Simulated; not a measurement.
# MnGe (P2_13): reference runs

Aim: a first look at MnGe with PBEsol, on the cell as given and on a disturbed one.

Program: an electronic-structure code. These are calculated values, not measurements. Logs are shortened: lines on timing, memory, paths and dates and some standing lists are left out, and cuts for length are marked.

## (1) The crystal as given

The structure is cubic, space group P2_13 (No. 198). The conventional cell has a = 4.725 Å, b = 4.725 Å, c = 4.725 Å, α = 90.00°, β = 90.00°, γ = 90.00°. Around Ge (site symmetry 3) lie 7 Mn at 2.41 to 2.65 Å. Mn (site symmetry 3) is surrounded by 7 Ge at 2.41 to 2.65 Å.

The cell is a database's computed one.

## (2) Single point, PBEsol, collinear spin, ferromagnetic start

input.yaml

```yaml
crystal:
  lattice:
    - [4.72500306, 0.0, 0.0]
    - [0.0, 4.72500306, 0.0]
    - [0.0, 0.0, 4.72500306]
  atoms:
    - { symbol: Ge, position: [0.15763663, 0.15763663, 0.15763663] }
    - { symbol: Ge, position: [0.65763663, 0.34236337, 0.84236337] }
    - { symbol: Ge, position: [0.84236337, 0.65763663, 0.34236337] }
    - { symbol: Ge, position: [0.34236337, 0.84236337, 0.65763663] }
    - { symbol: Mn, position: [0.86288818, 0.86288818, 0.86288818], spin: 4.0 }
    - { symbol: Mn, position: [0.36288818, 0.63711182, 0.13711182], spin: 4.0 }
    - { symbol: Mn, position: [0.13711182, 0.36288818, 0.63711182], spin: 4.0 }
    - { symbol: Mn, position: [0.63711182, 0.13711182, 0.36288818], spin: 4.0 }
hamiltonian:
  xc: pbesol
  pseudopotentials: { kind: paw }
magnetization:
  spin_polarized: true
kpoints:
  mp_grid: { grid: [6, 6, 6] }
scf:
  occupations: { method: fermi_dirac, width: 0.05 }
output:
  forces: true
  stress: true
  eigenvalues: true
```

Potentials or basis: built-in PAW.

Command:

```bash
$ dft run input.yaml --threads 4 --pin off --max-ram 11264MiB --backend cpu --events-out ev --progress --plain --runs-dir out
```

Output:

```text
Warning: RAYON_NUM_THREADS=4 ignored (pool sized by the plan → 4); use --threads N
Engine: dft, aarch64-unknown-linux-gnu
Pseudopotentials: kind: paw
Pseudopotential: Ge, paw, valence charge 14, recommended cutoff 420 eV (normal), Ge.paw
Pseudopotential: Mn, paw, valence charge 15, recommended cutoff 420 eV (normal), Mn.paw
Functional definition: PBEsol
  exchange = pbesol_x
  correlation = pbesol_c
Crystal: 8 atoms, lattice volume = 105.489 Å³
Basis set: ecut = 420 eV, 2103 PW (Γ), exchange–correlation on 64×64×64 points (8 copies of the dense FFT grid, shifted against one another)
Bands: 80, of which v1, the nominal top of the filled ones, is band 58 counted from 1 (57 counted from 0)
Symmetry: 12 space group operations
Space group: P213 (ITA 198), of the structure as read, at distance tolerance 4.7e-5 Å
Magnetic group: BNS 198.9 (UNI 1511), of the structure as read, at distance tolerance 4.7e-5 Å
k-points: 24 of 216 (time reversal used)
Non-local potential: Ge, projectors of the file, l = 0: 2, l = 1: 2, l = 2: 3, l = 3: 1
Non-local potential: Mn, projectors of the file, l = 0: 3, l = 1: 2, l = 2: 3, l = 3: 1
PAW form: soft (Blöchl's): semilocal exchange-correlation on the pseudo side does not see the compensation charge
PAW frozen core: Ge, regenerated for the run's functional, and the local potential with it (the file was generated under x = pbe(κ = 0.804, μ = 0.2195149727645171), c = pbe(β = 0.06672455060314922))
PAW frozen core: Mn, regenerated for the run's functional, and the local potential with it (the file was generated under x = pbe(κ = 0.804, μ = 0.2195149727645171), c = pbe(β = 0.06672455060314922))
PAW one-centre angular grid: Ge, 590 points (default); XC on 64 Gauss nodes
PAW one-centre angular grid: Mn, 590 points (default); XC on 64 Gauss nodes
Initial density: superposition of atomic densities (chi_scale 0.1, normalization cell)
Starting moments: Σ|m| = 16 μB on 4 of 8 sites
Initial wavefunctions: pseudopotential atomic-orbital guess
Functional: x = pbesol(κ = 0.804, μ = 0.12345679012345678), c = pbesol(β = 0.046)
SCF iter   1: F=—  HF=-32491.096156 eV  |F-HF|=—  |Δ(HF+E_count)|=         —  Δρ=1.53e-1 (↑1.53e-1 ↓9.08e-2)  dr2=4.68e0  dr2_m=1.40e1  M=7.664 μB ∫|m|=8.869 μB  β_m=0.30  ethr=3.10e-3  ⟨swp⟩=5.2  Hψ=12352  notcnv=0  defer=32
Mixer restart at iter 1: flushing history
preconditioner: auto → Kerker (q_TF=auto, 2.772 Å⁻¹)  [metal: Δε(μ)=0.029 eV  Ē_g=18.115 eV  σ=0.050 eV  W_gap=0.14  n_scr=32 (ndim 8)  ℏωp=33.1 eV  f_vac=0.000  D(μ)=4.11/eV (n_scr^D=26)]
spin=Collinear: Kerker preconditioning applied to the charge; magnetization (m = ρ↑ − ρ↓) channel mixes plain (no charge-response kernel on spin).
SCF iter   2: F=—  HF=-32487.763842 eV  |F-HF|=—  |Δ(HF+E_count)|=    3.33e0  Δρ=7.51e-2 (↑7.51e-2 ↓7.17e-2)  dr2=8.38e-1  dr2_m=5.03e0  M=8.075 μB ∫|m|=9.457 μB  β_m=0.48  ethr=3.10e-3  ⟨swp⟩=2.1  Hψ=5306  notcnv=0  defer=481
SCF iter   3: F=—  HF=-32489.891588 eV  |F-HF|=—  |Δ(HF+E_count)|=    2.13e0  Δρ=3.23e-2 (↑2.48e-2 ↓3.23e-2)  dr2=6.52e-1  dr2_m=7.21e-1  M=7.956 μB ∫|m|=9.364 μB  β_m=0.66  ethr=7.22e-4  ⟨swp⟩=3.8  Hψ=7168  notcnv=0  defer=481
SCF iter   4: F=—  HF=-32490.492863 eV  |F-HF|=—  |Δ(HF+E_count)|=   6.01e-1  Δρ=7.44e-3 (↑7.28e-3 ↓7.44e-3)  dr2=4.29e-1  dr2_m=6.09e-4  M=7.759 μB ∫|m|=9.150 μB  β_m=0.79  ethr=5.62e-4  ⟨swp⟩=2.3  Hψ=5637  notcnv=0  defer=477
SCF iter   5: F=—  HF=-32490.330914 eV  |F-HF|=—  |Δ(HF+E_count)|=   1.62e-1  Δρ=7.86e-3 (↑7.86e-3 ↓6.34e-3)  dr2=1.60e-1  dr2_m=6.92e-4  M=7.545 μB ∫|m|=8.853 μB  β_m=0.84  ethr=3.70e-4  ⟨swp⟩=2.3  Hψ=5683  notcnv=0  defer=481
SCF iter   6: F=—  HF=-32490.390609 eV  |F-HF|=—  |Δ(HF+E_count)|=         —  Δρ=5.01e-3 (↑5.01e-3 ↓3.44e-3)  dr2=5.78e-2  dr2_m=6.18e-4  M=7.609 μB ∫|m|=8.932 μB  β_m=0.84  ethr=1.38e-4  ⟨swp⟩=2.9  Hψ=6636  notcnv=0  defer=493
Mixer restart at iter 6: flushing history
SCF iter   7: F=—  HF=-32490.408751 eV  |F-HF|=—  |Δ(HF+E_count)|=   1.81e-2  Δρ=5.56e-3 (↑5.56e-3 ↓1.27e-3)  dr2=1.45e-2  dr2_m=8.87e-3  M=7.726 μB ∫|m|=9.082 μB  β_m=0.67  ethr=4.98e-5  ⟨swp⟩=2.1  Hψ=7032  notcnv=0  defer=493
SCF iter   8: F=—  HF=-32490.398058 eV  |F-HF|=—  |Δ(HF+E_count)|=   1.07e-2  Δρ=1.36e-3 (↑1.36e-3 ↓9.16e-4)  dr2=6.75e-4  dr2_m=1.03e-3  M=7.695 μB ∫|m|=9.043 μB  β_m=0.83  ethr=1.25e-5  ⟨swp⟩=2.0  Hψ=6967  notcnv=0  defer=493
SCF iter   9: F=—  HF=-32490.397614 eV  |F-HF|=—  |Δ(HF+E_count)|=   4.44e-4  Δρ=1.21e-3 (↑1.21e-3 ↓2.59e-4)  dr2=1.18e-3  dr2_m=2.82e-4  M=7.705 μB ∫|m|=9.060 μB  β_m=0.78  ethr=5.82e-7  ⟨swp⟩=2.0  Hψ=6274  notcnv=0  defer=493
SCF iter  10: F=—  HF=-32490.397300 eV  |F-HF|=—  |Δ(HF+E_count)|=   3.14e-4  Δρ=4.40e-4 (↑4.40e-4 ↓1.48e-4)  dr2=2.25e-4  dr2_m=2.39e-5  M=7.700 μB ∫|m|=9.054 μB  β_m=0.76  ethr=5.82e-7  ⟨swp⟩=2.0  Hψ=6163  notcnv=0  defer=493
SCF iter  11: F=—  HF=-32490.397285 eV  |F-HF|=—  |Δ(HF+E_count)|=   1.54e-5  Δρ=2.64e-5 (↑2.64e-5 ↓2.18e-5)  dr2=4.41e-7  dr2_m=4.54e-7  M=7.696 μB ∫|m|=9.048 μB  β_m=0.88  ethr=1.94e-7  ⟨swp⟩=2.5  Hψ=6593  notcnv=0  defer=487
SCF iter  12: F=—  HF=-32490.397275 eV  |F-HF|=—  |Δ(HF+E_count)|=   9.78e-6  Δρ=1.18e-5 (↑6.72e-6 ↓1.18e-5)  dr2=3.67e-7  dr2_m=7.60e-9  M=7.696 μB ∫|m|=9.049 μB  β_m=0.94  ethr=3.80e-10  ⟨swp⟩=2.0  Hψ=6282  notcnv=0  defer=487
SCF iter  13: F=—  HF=-32490.397275 eV  |F-HF|=—  |Δ(HF+E_count)|=   1.12e-7  Δρ=2.04e-6 (↑1.55e-6 ↓2.04e-6)  dr2=1.49e-8  dr2_m=9.70e-11  M=7.696 μB ∫|m|=9.048 μB  β_m=0.97  ethr=3.16e-10  ⟨swp⟩=2.0  Hψ=4504  notcnv=0  defer=487
SCF iter  14: F=-32490.397275 eV  HF=-32490.397275 eV  |F-HF|=7.46e-10  |Δ(HF+E_count)|=   3.31e-9  Δρ=5.06e-7 (↑5.06e-7 ↓4.11e-7)  dr2=9.26e-10  dr2_m=3.62e-12  M=7.696 μB ∫|m|=9.048 μB  ethr=1.28e-11  ⟨swp⟩=7.3  Hψ=14266  notcnv=0
SCF 1 converged in 14 iterations: F = -32490.397275 eV  dr2 = 9.26e-10
Initial density: read from a saved state, or passed on in memory by an earlier SCF of this step, an earlier step, the calling program or the single point that the run made first
Starting moments: Σ|m| = 16 μB on 4 of 8 sites; this step starts from the density that it was given
Initial wavefunctions: those read from a saved state, or passed on in memory by an earlier step or the calling program
iter 1 solved again at ethr=1.00e-12 eV; its pass at ethr=8.62e-7 eV (dr2=9.27e-10 eV) is discarded
SCF iter   1: F=—  HF=-32490.397275 eV  |F-HF|=—  |Δ(HF+E_count)|=         —  Δρ=5.06e-7 (↑5.06e-7 ↓4.11e-7)  dr2=9.26e-10  dr2_m=3.63e-12  M=7.696 μB ∫|m|=9.048 μB  ethr=1.00e-12  ⟨swp⟩=1.0  Hψ=14694  notcnv=0
preconditioner: auto → Kerker (q_TF=auto, 2.772 Å⁻¹)  [metal: Δε(μ)=0.036 eV  Ē_g=18.506 eV  σ=0.050 eV  W_gap=0.18  n_scr=32 (ndim 8)  ℏωp=33.1 eV  f_vac=0.000  D(μ)=3.81/eV (n_scr^D=26)]
spin=Collinear: Kerker preconditioning applied to the charge; magnetization (m = ρ↑ − ρ↓) channel mixes plain (no charge-response kernel on spin).
SCF iter   2: F=—  HF=-32490.491725 eV  |F-HF|=—  |Δ(HF+E_count)|=   9.45e-2  Δρ=3.60e-2 (↑3.60e-2 ↓9.71e-3)  dr2=1.94e0  dr2_m=1.90e-1  M=5.438 μB ∫|m|=6.330 μB  ethr=8.62e-7  ⟨swp⟩=1.2  Hψ=18157  notcnv=0
SCF iter   3: F=—  HF=-32490.397882 eV  |F-HF|=—  |Δ(HF+E_count)|=   9.38e-2  Δρ=1.23e-3 (↑1.23e-3 ↓8.73e-4)  dr2=4.27e-3  dr2_m=3.23e-5  M=7.702 μB ∫|m|=9.055 μB  ethr=2.27e-6  ⟨swp⟩=1.2  Hψ=9827  notcnv=0
an SCF towards the filling of the open d shells in which the orbitals that avoid the neighbouring atoms hold both spins ahead of the others, with the run's symmetry operations kept, reached no lower state that the run goes on to. This is no proof of a minimum
SCF converged after 14 iterations
Magnetization: 7.6960 μB (61.8480 up, 54.1520 down)
Absolute magnetization: 9.0426 μB (∫|ρ↑−ρ↓|, with the PAW one-centre terms)
Spin contamination: 0.2358 ħ² per cell (⟨S²⟩ above its minimum at these occupations)
Per-site moments (μB) at R_I (Å): [(-0.08921391258356058, 0.9950346497295419), (-0.08921391258356079, 0.995034649729542), (-0.0892139125835605, 0.995034649729542), (-0.08921391258356005, 0.995034649729542), (2.0016482160350497, 0.9950346497295419), (2.0016482160350506, 0.995034649729542), (2.00164821603505, 0.995034649729542), (2.0016482160350484, 0.995034649729542)]
Free energy (F): -32490.397275 eV
Harris-Foulkes:  -32490.397275 eV  (|F-HF|=7.46e-10)
Internal energy: -32490.363734 eV  (E = F + TS)
E sigma→0 (E₀):  -32490.380505 eV
Entropy (-TS):   -0.033541 eV (-4.193 meV/atom)
Fermi energy:    16.375731 eV
--- Per-component energies (eV) ---
  E_band       = -1007.061779
  E_kinetic    = 1688.013282
  E_local      = -14645.830967  (includes V_loc(G=0)·N_el)
  E_nonlocal   = 2657.052236
  E_hartree    = 6300.614732
  E_xc         = -760.615208
  E_vxc        = -851.698433  (∫ρ·V_xc dr)
  E_paw        = -13004.581735  (= ΣΔE_a)
  E_vpaw       = -2455.825827  (= ΣTr[D̂ρ^β])
  E_aug_tail   = 0.001178  (compensation charges beyond the density's cutoff)
  E_ewald      = -14729.367597
  E_core_change = 4.350346  (= ΣΔE_core)
  E_smearing   = -0.033541  (= −TS)
  E_closure    = -0.000000  (closes the sum)
  Σ components = -32490.397275   (vs F -32490.397275, Δ=0.00e0)
--- Forces (eV/Å), atoms counted from 1 ---
  atom   1  Ge    -0.04108019    -0.04108019    -0.04108019
  atom   2  Ge    -0.04108019     0.04108019     0.04108019
  atom   3  Ge     0.04108019    -0.04108019     0.04108019
  atom   4  Ge     0.04108019     0.04108019    -0.04108019
  atom   5  Mn     0.03209748     0.03209748     0.03209748
  atom   6  Mn     0.03209748    -0.03209748    -0.03209748
  atom   7  Mn    -0.03209748     0.03209748    -0.03209748
  atom   8  Mn    -0.03209748    -0.03209748     0.03209748
  max |Σ_I F_I| component: 9.02e-17 eV/Å
--- Stress (GPa, compression-positive) ---
       -4.290536      -0.000000       0.000000
       -0.000000      -4.290536      -0.000000
        0.000000       0.000000      -4.290536
  P = ⅓ Tr σ = -4.2905 GPa (-42.905 kbar)
--- Band table (eV; the first three rows and the last of 48) ---
  k-point 0 ↑: bands = ["-63.3417", "-63.3272", "-63.3272", "-63.3272", "-32.2830", "-32.2830", "-32.2830", "-32.2422", "-32.2422", "-32.2422", "-32.2305", "-32.1969", "-32.1969", "-32.1773", "-32.1773", "-32.1773", "-8.0675", "-8.0675", "-8.0675", "-8.0366", "-8.0366", "-8.0366", "-8.0193", "-8.0193", "-8.0193", "-7.9994", "-7.9994", "-7.9990", "-7.9760", "-7.9760", "-7.9760", "-7.9602", "-7.9602", "-7.9511", "-7.9511", "-7.9511", "3.3465", "7.9994", "7.9994", "7.9994", "11.5631", "11.5631", "11.5631", "12.8874", "12.8874", "12.8874", "13.2586", "13.6155", "13.6155", "13.8171", "13.8171", "13.8171", "14.4530", "14.4530", "14.4530", "15.6198", "15.6198", "15.6198", "15.6307", "15.6307", "16.3270", "16.3270", "16.3270", "18.2079", "18.2079", "18.2079", "19.3777", "19.3777", "19.9868", "19.9868", "19.9868", "21.3296", "22.8975", "22.8975", "22.8975", "24.4906", "25.1047", "25.1047", "25.1047", "26.3652"]
  k-point 1 ↑: bands = ["-63.3409", "-63.3295", "-63.3269", "-63.3258", "-32.2893", "-32.2844", "-32.2738", "-32.2511", "-32.2455", "-32.2326", "-32.2296", "-32.1961", "-32.1939", "-32.1795", "-32.1793", "-32.1766", "-8.0698", "-8.0665", "-8.0664", "-8.0387", "-8.0341", "-8.0334", "-8.0232", "-8.0198", "-8.0120", "-8.0049", "-8.0004", "-7.9932", "-7.9831", "-7.9793", "-7.9733", "-7.9660", "-7.9620", "-7.9593", "-7.9440", "-7.9415", "3.5297", "7.0911", "8.1076", "8.6221", "11.0280", "11.6812", "12.1434", "12.2639", "12.5333", "13.2401", "13.5941", "13.6282", "13.7370", "13.8153", "13.8475", "13.8674", "14.3167", "14.4178", "14.6189", "15.3982", "15.4266", "15.5833", "15.6485", "15.8653", "16.1571", "16.2716", "16.8037", "17.6964", "17.9903", "18.3713", "18.6189", "19.5698", "20.1934", "20.2587", "20.3252", "22.0133", "22.0600", "23.4097", "23.7304", "23.8190", "24.1096", "24.7540", "24.9767", "26.3898"]
  k-point 2 ↑: bands = ["-63.3389", "-63.3326", "-63.3263", "-63.3253", "-32.2919", "-32.2877", "-32.2642", "-32.2538", "-32.2523", "-32.2388", "-32.2156", "-32.1957", "-32.1876", "-32.1846", "-32.1823", "-32.1780", "-8.0697", "-8.0645", "-8.0637", "-8.0478", "-8.0339", "-8.0258", "-8.0247", "-8.0161", "-8.0094", "-8.0035", "-8.0026", "-7.9902", "-7.9880", "-7.9829", "-7.9735", "-7.9733", "-7.9673", "-7.9658", "-7.9356", "-7.9340", "4.0668", "5.9840", "8.4059", "8.9343", "10.8665", "11.7408", "11.8280", "12.0770", "12.7680", "13.0408", "13.6992", "13.7141", "13.7994", "13.8967", "13.9723", "14.0126", "14.2472", "14.4610", "14.6174", "15.0276", "15.3527", "15.4765", "15.7134", "15.8398", "16.0474", "16.1275", "17.4115", "17.4570", "17.6741", "17.8970", "18.7445", "19.9336", "20.5280", "20.5540", "21.0855", "21.4691", "21.8217", "22.7972", "23.2197", "24.0914", "24.8391", "25.5025", "25.7276", "27.0259"]
  k-point 23 ↓: bands = ["-61.0961", "-61.0961", "-61.0961", "-61.0961", "-30.1101", "-30.1101", "-30.1101", "-30.1101", "-30.0368", "-30.0368", "-30.0368", "-30.0368", "-29.9778", "-29.9778", "-29.9778", "-29.9778", "-8.0735", "-8.0735", "-8.0735", "-8.0735", "-8.0725", "-8.0725", "-8.0725", "-8.0725", "-8.0170", "-8.0170", "-8.0170", "-8.0170", "-8.0041", "-8.0041", "-8.0041", "-8.0041", "-7.9787", "-7.9787", "-7.9787", "-7.9787", "6.8811", "6.8811", "6.8811", "6.8811", "10.4533", "10.4533", "10.4533", "10.4533", "15.0442", "15.0442", "15.0442", "15.0442", "15.0666", "15.0666", "15.0666", "15.0666", "16.9221", "16.9221", "16.9221", "16.9221", "17.1621", "17.1621", "17.1621", "17.1621", "17.9787", "17.9787", "17.9787", "17.9787", "20.7879", "20.7879", "20.7879", "20.7879", "22.2016", "22.2016", "22.2016", "22.2017", "24.9487", "24.9487", "24.9487", "24.9487", "26.6815", "26.6815", "26.6815", "26.6815"]
```

Wall time 45 s (4 threads of Arm Neoverse V1, shared host); peak memory 1.4 GiB.

What came out:

```
Free energy            : -32490.3973 eV
Pressure               : -4.3 GPa
Largest force          : 0.071 eV/Å
Band gap on the k mesh : none (metal or under the smearing width)
Net moment             : 7.70 μB per cell
Absolute moment        : 9.04 μB per cell
Site moments           : Ge -0.09; Mn +2.00 μB
```

Forces on the atoms (eV/Å):
```
Ge  -0.041 -0.041 -0.041
Ge  -0.041  0.041  0.041
Ge   0.041 -0.041  0.041
Ge   0.041  0.041 -0.041
Mn   0.032  0.032  0.032
Mn   0.032 -0.032 -0.032
Mn  -0.032  0.032 -0.032
Mn  -0.032 -0.032  0.032
```

Caveat: the PAW data sets come from PBE, with cores solved anew for the run's functional, which leaves a small shift of forces and pressure.

## (3) Single point, PBEsol, collinear spin, ferromagnetic start (atoms moved at random, drawn with an rms of 0.05 Å)

input.yaml

```yaml
crystal:
  lattice:
    - [4.72500306, 0.0, 0.0]
    - [0.0, 4.72500306, 0.0]
    - [0.0, 0.0, 4.72500306]
  atoms:
    - { symbol: Ge, position: [0.171216, 0.161985, 0.162845] }
    - { symbol: Ge, position: [0.660165, 0.345162, 0.849006] }
    - { symbol: Ge, position: [0.837969, 0.654681, 0.337961] }
    - { symbol: Ge, position: [0.341823, 0.833594, 0.653347] }
    - { symbol: Mn, position: [0.858633, 0.858371, 0.860031], spin: 4.0 }
    - { symbol: Mn, position: [0.361503, 0.635383, 0.147171], spin: 4.0 }
    - { symbol: Mn, position: [0.127758, 0.357529, 0.633863], spin: 4.0 }
    - { symbol: Mn, position: [0.643795, 0.126594, 0.372241], spin: 4.0 }
hamiltonian:
  xc: pbesol
  pseudopotentials: { kind: paw }
magnetization:
  spin_polarized: true
kpoints:
  mp_grid: { grid: [6, 6, 6] }
scf:
  occupations: { method: fermi_dirac, width: 0.05 }
output:
  forces: true
  stress: true
  eigenvalues: true
```

Potentials or basis: built-in PAW.

Command:

```bash
$ dft run input.yaml --threads 4 --pin off --max-ram 11264MiB --backend cpu --events-out ev --progress --plain --runs-dir out
```

Run time: 3.5 min. Hardware: 4 threads of Arm Neoverse V1, shared host; peak memory 5.1 GiB.

The run converged. Its results:

```
Free energy            : -32490.3056 eV
Pressure               : -3.9 GPa
Largest force          : 1.006 eV/Å
Band gap on the k mesh : none (metal or under the smearing width)
Net moment             : 7.64 μB per cell
Absolute moment        : 8.97 μB per cell
Site moments           : Ge -0.09; Mn +2.11, +1.94, +1.95, +1.96 μB
```

Forces in eV/Å, atoms in the order of the input:
```
Ge  -0.604 -0.641 -0.487
Ge  -0.195 -0.222 -0.020
Ge   0.374 -0.176  0.231
Ge  -0.186  0.103  0.393
Mn   0.369  0.300  0.222
Mn  -0.013  0.151 -0.505
Mn   0.277  0.137  0.261
Mn  -0.023  0.349 -0.096
```

Stress tensor (GPa, compression positive):
```
-3.65 -0.30 -0.48
-0.30 -3.94  0.44
-0.48  0.44 -3.99
```

Levels at points of the mesh, in eV from the Fermi level:
Spin up:
```
              k point  band 60  band 61  band 62  band 63  band 64  band 65
   (0.00, 0.00, 0.00)    -0.70    -0.06    -0.05     0.00     1.73     1.88
  (0.00, 0.00, -0.50)    -0.54    -0.38    -0.35     1.03     1.06     1.13
  (0.00, -0.50, 0.00)    -0.55    -0.42    -0.34     0.98     1.09     1.16
 (0.00, -0.50, -0.50)    -0.91     0.07     0.16     0.38     0.54     1.57
  (-0.50, 0.00, 0.00)    -0.55    -0.39    -0.35     1.03     1.08     1.13
 (-0.50, 0.00, -0.50)    -0.93     0.06     0.12     0.43     0.48     1.62
 (-0.50, -0.50, 0.00)    -0.90     0.06     0.15     0.44     0.50     1.58
(-0.50, -0.50, -0.50)    -0.99    -0.19    -0.14    -0.10    -0.02     4.10
```
Spin down:
| k point | band 50 | band 51 | band 52 | band 53 | band 54 | band 55 | band 56 | band 57 | band 58 | band 59 |
| --- | --- | --- | --- | --- | --- | --- | --- | --- | --- | --- |
| (0.00, 0.00, 0.00) | -1.33 | -1.25 | -1.20 | -0.91 | -0.86 | -0.85 | 1.00 | 1.04 | 1.07 | 1.29 |
| (0.00, 0.00, -0.50) | -1.24 | -1.21 | -1.11 | -0.72 | -0.65 | 0.17 | 0.22 | 0.98 | 1.01 | 1.23 |
| (0.00, -0.50, 0.00) | -1.30 | -1.21 | -1.10 | -0.67 | -0.64 | 0.16 | 0.21 | 0.97 | 0.99 | 1.25 |
| (0.00, -0.50, -0.50) | -1.18 | -0.48 | -0.35 | -0.15 | -0.09 | 0.13 | 0.25 | 0.26 | 0.35 | 0.97 |
| (-0.50, 0.00, 0.00) | -1.27 | -1.18 | -1.12 | -0.70 | -0.67 | 0.14 | 0.20 | 0.96 | 1.01 | 1.24 |
| (-0.50, 0.00, -0.50) | -1.23 | -0.46 | -0.36 | -0.17 | -0.13 | 0.19 | 0.22 | 0.29 | 0.37 | 0.92 |
| (-0.50, -0.50, 0.00) | -1.19 | -0.45 | -0.43 | -0.16 | -0.13 | 0.15 | 0.21 | 0.25 | 0.38 | 0.92 |
| (-0.50, -0.50, -0.50) | -1.29 | -1.24 | -1.18 | 0.40 | 0.46 | 0.53 | 0.62 | 0.70 | 0.79 | 0.83 |

Caveat: the PAW data sets come from PBE, with cores solved anew for the run's functional, which leaves a small shift of forces and pressure.
